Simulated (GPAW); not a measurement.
## SiC (Moissanite 3C): band structure with rSCAN

**The experiment to reproduce.**

“Insight into the structural, elastic and electronic properties of a new orthorhombic 6O-SiC polytype”, 2020, pmc:7200658 quotes, for a bulk crystal of SiC: band gap 2.4 eV (indirect).

Crystal: SiC (Moissanite 3C).

```
CELL_PARAMETERS angstrom
0.00000 2.17900 2.17900
2.17900 0.00000 2.17900
2.17900 2.17900 0.00000
ATOMIC_POSITIONS crystal
Si 0.00000 0.00000 0.00000
C 0.25000 0.25000 0.25000
```

| Property | Result |
| --- | --- |
| Program | GPAW 26.7.0 |
| Task | band structure |
| Functional | rSCAN |
| Potentials or basis | GPAW PAW data sets (gpaw-data 1.2.1) |
| Cutoff | 800 eV |
| Basis | pw |
| k mesh | 10 × 10 × 10 |
| Occupations | fermi-dirac, width 0.05 eV |
| Spin | no spin polarisation |
| Maxiter | 150 |
| Band path | GXWKGLUWLK,UX |
| Band points | 100 |

```json
{"Pressure": "-0.2 GPa", "Band gap on the k mesh": "1.74 eV, indirect (least direct gap 5.07 eV)", "Band gap along the path": "1.74 eV, indirect (least direct gap 5.07 eV)"}
```

Levels at the corners of the path, in eV from the valence-band top:
```
point  band 1  band 2  band 3  band 4  band 5  band 6  band 7
    Γ  -16.15    0.00    0.00    0.00    6.89    7.82    7.82
    X  -11.07   -8.05   -3.33   -3.33    1.74    4.81   15.08
    W  -10.85   -7.24   -5.17   -4.80    5.74   10.12   10.20
    K  -11.07   -7.50   -5.71   -2.71    3.55    8.40   12.68
    Γ  -16.15    0.00    0.00    0.00    6.89    7.82    7.82
    L  -12.53   -8.81   -1.11   -1.11    5.98    7.72    7.72
    U  -11.07   -7.50   -5.71   -2.71    3.55    8.40   12.68
    W  -10.85   -7.24   -5.17   -4.80    5.74   10.12   10.20
    L  -12.53   -8.81   -1.11   -1.11    5.98    7.72    7.72
    K  -11.07   -7.50   -5.71   -2.71    3.55    8.40   12.68
    U  -11.07   -7.50   -5.71   -2.71    3.55    8.40   12.68
    X  -11.07   -8.05   -3.33   -3.33    1.74    4.81   15.08
```

Wall time 100 s on 1 thread of Arm Neoverse V1 (shared host), peak memory 0.26 GiB.

A measured gap of SiC is 2.4 eV (indirect; quoted in “Insight into the structural, elastic and electronic properties of a new orthorhombic 6O-SiC polytype”, 2020, pmc:7200658); the calculated 1.74 eV misses it by -0.66 eV. The value is that of rSCAN, without temperature or zero-point motion.

Caveat: the PAW data sets were made with another functional, which shifts forces and pressure a little.
